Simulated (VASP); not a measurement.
# GaAs: training a machine-learned force field on the fly

GaAs, F-43m (no. 216), 32 atoms in the cell. PBE, on-the-fly training of a machine-learned force field; PAW potentials As, Ga (PBE set).

Ensemble: NpT.

## Input

INCAR.step1:
```
GGA = PE
PREC = Normal
ENCUT = 280
EDIFF = 1E-5
NELM = 60
ALGO = Normal
LREAL = Auto
LASPH = True
ISMEAR = 0
SIGMA = 0.05
ISYM = 0
LWAVE = False
LCHARG = False
IBRION = 0
NSW = 4000
POTIM = 3.0
TEBEG = 180
TEEND = 780
MDALGO = 3
ISIF = 3
LANGEVIN_GAMMA = 10 10
LANGEVIN_GAMMA_L = 10
PMASS = 100
RANDOM_SEED = 655479 0 0
ML_LMLFF = True
ML_MODE = train
KPAR = 4
NCORE = 2
```

INCAR.step2:
```
GGA = PE
PREC = Normal
ENCUT = 280
EDIFF = 1E-5
NELM = 60
ALGO = Normal
LREAL = Auto
LASPH = True
ISMEAR = 0
SIGMA = 0.05
ISYM = 0
LWAVE = False
LCHARG = False
ML_LMLFF = True
ML_MODE = refit
KPAR = 4
NCORE = 2
```

KPOINTS:
```
k-points
0
Monkhorst-Pack
  2 2 2
```

POSCAR:
```
GaAs
1.0
    0.0000000000      5.6537000000      5.6537000000
    5.6537000000      0.0000000000      5.6537000000
   11.3074000000     11.3074000000      0.0000000000
As Ga
16 16
Direct
    0.3750000000      0.3750000000      0.1875000000
    0.3750000000      0.3750000000      0.4375000000
    0.3750000000      0.3750000000      0.6875000000
    0.3750000000      0.3750000000      0.9375000000
    0.3750000000      0.8750000000      0.1875000000
    0.3750000000      0.8750000000      0.4375000000
    0.3750000000      0.8750000000      0.6875000000
    0.3750000000      0.8750000000      0.9375000000
    0.8750000000      0.3750000000      0.1875000000
    0.8750000000      0.3750000000      0.4375000000
    0.8750000000      0.3750000000      0.6875000000
    0.8750000000      0.3750000000      0.9375000000
    0.8750000000      0.8750000000      0.1875000000
    0.8750000000      0.8750000000      0.4375000000
    0.8750000000      0.8750000000      0.6875000000
    0.8750000000      0.8750000000      0.9375000000
    0.0000000000      0.0000000000      0.0000000000
    0.0000000000      0.0000000000      0.2500000000
    0.0000000000      0.0000000000      0.5000000000
    0.0000000000      0.0000000000      0.7500000000
    0.0000000000      0.5000000000      0.0000000000
    0.0000000000      0.5000000000      0.2500000000
    0.0000000000      0.5000000000      0.5000000000
    0.0000000000      0.5000000000      0.7500000000
    0.5000000000      0.0000000000      0.0000000000
    0.5000000000      0.0000000000      0.2500000000
    0.5000000000      0.0000000000      0.5000000000
    0.5000000000      0.0000000000      0.7500000000
    0.5000000000      0.5000000000      0.0000000000
    0.5000000000      0.5000000000      0.2500000000
    0.5000000000      0.5000000000      0.5000000000
    0.5000000000      0.5000000000      0.7500000000
```

Commands (each step's output is kept before the next begins):
```
cat potpaw_PBE.64/As/POTCAR potpaw_PBE.64/Ga/POTCAR > POTCAR
cp INCAR.step1 INCAR
mpirun -np 8 vasp_std > vasp.out
cp ML_ABN ../ML_AB1
cp ML_FFN ../ML_FFB
cp ML_ABN ML_AB
cp INCAR.step2 INCAR
mpirun -np 8 vasp_std > vasp.out
cp ML_FFN ../ML_FF
```

## Result

- Force error on the training data (eV/Å): 0.0216
- Energy error on the training data (eV/atom): 0.00053
- Steps with first-principles forces: 86
- Steps in all: 4000

Stages of the training:

| From (K) | To (K) | Steps | With first-principles forces | Force error (eV/Å) |
|---|---|---|---|---|
| 180 | 780 | 4000 | 86 | 0.0241 |

The force field was trained in 4000 steps, 86 of them with a first-principles calculation.

VASP 6.6.1 took 3837 s on 8 cores (Intel Xeon Platinum 8488C (Sapphire Rapids)), a shared host.
